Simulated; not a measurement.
The system is Al2O3.

```
Al O
1.0
     2.39880    1.38495    4.46271
    -2.39880    1.38495    4.46271
     0.00000   -2.76990    4.46271
Al O
4 6
Direct
  0.69320 0.69320 0.69320
  0.30680 0.30680 0.30680
  0.50000 0.50000 0.50000
  0.00000 0.00000 0.00000
  0.10797 0.39604 0.72036
  0.27964 0.89203 0.60396
  0.60396 0.27964 0.89203
  0.39604 0.72036 0.10797
  0.72036 0.10797 0.39604
  0.89203 0.60396 0.27964
```

Measurements of this composition are mostly on another form, of space group No. 167.

| Property | Result |
| --- | --- |
| Program | unnamed code |
| Task | relaxation of cell and atoms |
| Functional | BLYP |
| Dispersion | D3(BJ) |
| Potentials or basis | built-in PAW |
| Cutoff | 420 eV (not typed: the program's choice for these potentials) |
| k mesh | 7 × 7 × 7 |
| Occupations | fermi-dirac, width 0.05 eV |
| Spin | no spin polarisation |

At the start: volume 8.90 Å³/atom.

Question: Where does the relaxation end?

Answer: It ends after 9 steps and the volume is 8.96 Å³/atom (+0.7 %); space group R-3 (No. 148, to 0.05 Å).

The path:
```csv
step,energy change (eV),largest force (eV/Å),volume (Å³)
1,0.0000,0.2524,88.96
2,-0.0099,0.2588,89.16
3,-0.0144,0.1928,89.57
4,-0.0189,0.0728,89.26
5,-0.0183,0.0048,89.55
6,-0.0184,0.0007,89.53
7,-0.0223,0.0008,89.53
8,-0.0221,0.0003,89.56
9,-0.0224,0.0003,89.56
```

Final structure:
```yaml
crystal:
  lattice:
    - [2.40950, 1.39113, 4.45298]
    - [-2.40950, 1.39113, 4.45298]
    - [0.00000, -2.78225, 4.45298]
  atoms:
    - { symbol: Al, position: [0.69548, 0.69548, 0.69548] }
    - { symbol: Al, position: [0.30452, 0.30452, 0.30452] }
    - { symbol: Al, position: [0.50000, 0.50000, 0.50000] }
    - { symbol: Al, position: [0.00000, 0.00000, 0.00000] }
    - { symbol: O, position: [0.10755, 0.39663, 0.72266] }
    - { symbol: O, position: [0.27734, 0.89245, 0.60337] }
    - { symbol: O, position: [0.60337, 0.27734, 0.89245] }
    - { symbol: O, position: [0.39663, 0.72266, 0.10755] }
    - { symbol: O, position: [0.72266, 0.10755, 0.39663] }
    - { symbol: O, position: [0.89245, 0.60337, 0.27734] }
```

Caveat: the plane-wave basis is chosen anew once the cell has moved, so the energies of steps on either side of that aren't comparable; the pressure holds a Pulay correction of +1.0 GPa for the finite cutoff; the PAW data sets come from PBE, with cores solved anew for the run's functional, which leaves a small shift of forces and pressure.

Run time: the BLYP+D3(BJ) cell relaxation behind this (10 atoms in its input) needed 7.5 s of wall time on 4 threads of AMD EPYC 9R45 (Zen 5), with a peak memory of 0.53 GiB. The command was `dft run input.yaml --threads 4 --pin off --max-ram 11264MiB --backend cpu --events-out ev --progress --plain --runs-dir out`. The host was shared, so the time is rough. The program was a development build.
